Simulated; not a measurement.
## Ni$_{3}$Sn: a prediction, then the measurements

Computed with DFT PBE, scalar-relativistic, plane waves, PAW.

Cutoff 420 eV; k points 12×12×10 on the computed 8-atom cell (Γ-centred); Gaussian smearing, width 0.10 eV; no spin polarisation.

Relaxed structure:

```xyz
8
Lattice="5.3137 0.0000 0.0000 -2.6568 4.6018 0.0000 0.0000 0.0000 4.2568" Properties=species:S:1:pos:R:3 pbc="T T T"
Ni    2.6568    3.1336    1.0642
Ni   -1.3853    3.8677    3.1926
Ni    1.2715    0.7341    1.0642
Ni    0.0000    1.4682    3.1926
Ni    4.0422    0.7341    1.0642
Ni    1.3853    3.8677    3.1926
Sn    0.0000    3.0679    1.0642
Sn    2.6568    1.5339    3.1926
```

| Property | Result |
| --- | --- |
| Space group | P6_3/mmc (No. 194) |
| Volume per atom | 87.8 bohr³ |
| Formation energy from the elements' standard states (uncorrected) | -0.173 eV/atom |
| Kohn–Sham band gap | none (metal) |
| Density of states at the Fermi level | 4.9 states/eV per cell |
| Orbital (Löwdin) character within 0.5 eV of the Fermi level | Ni 3d 87 % |
| Bader charge by site (e) | Ni (6 in the cell) -0.17, Sn (2 in the cell) 0.51 |

A magnetic start lost its moments in a first run, so spin was left out; other magnetic orders weren't tried.

**Against measurements.**

Measured lattice constant a of Ni3Sn: 5.2961 Å (powder; quoted in “Characterization of Ni3Sn intermetallic nanoparticles fabricated by thermal plasma process and catalytic properties for methanol decomposition”, 2019, pmc:6586106). This calculation gives 5.314 Å (+0.3 %). Against the measured lattice constant c of Ni3Sn, 4.281 Å (powder; quoted in “Characterization of Ni3Sn intermetallic nanoparticles fabricated by thermal plasma process and catalytic properties for methanol decomposition”, 2019, pmc:6586106), the calculated 4.257 Å is off by -0.6 %. The calculation is for 0 K without zero-point motion.

It was relaxed from a cell as deposited in COD. Löwdin shares on free-atom orbitals overweight diffuse shells.

Wall time of the runs with 8 atoms in the input, where recorded: PBE single point (2 runs), 4.2 to 28 s each; PBE cell relaxation, 37 s. They ran on 4 threads of AMD EPYC 9R45 (Zen 5). Launch command: `dft run input.yaml --threads 4 --pin off --max-ram 8192MiB --backend cpu --events-out ev --progress --plain --runs-dir out`. Each time covers all that its run computed. The hosts were shared with other jobs. The program was a development build.
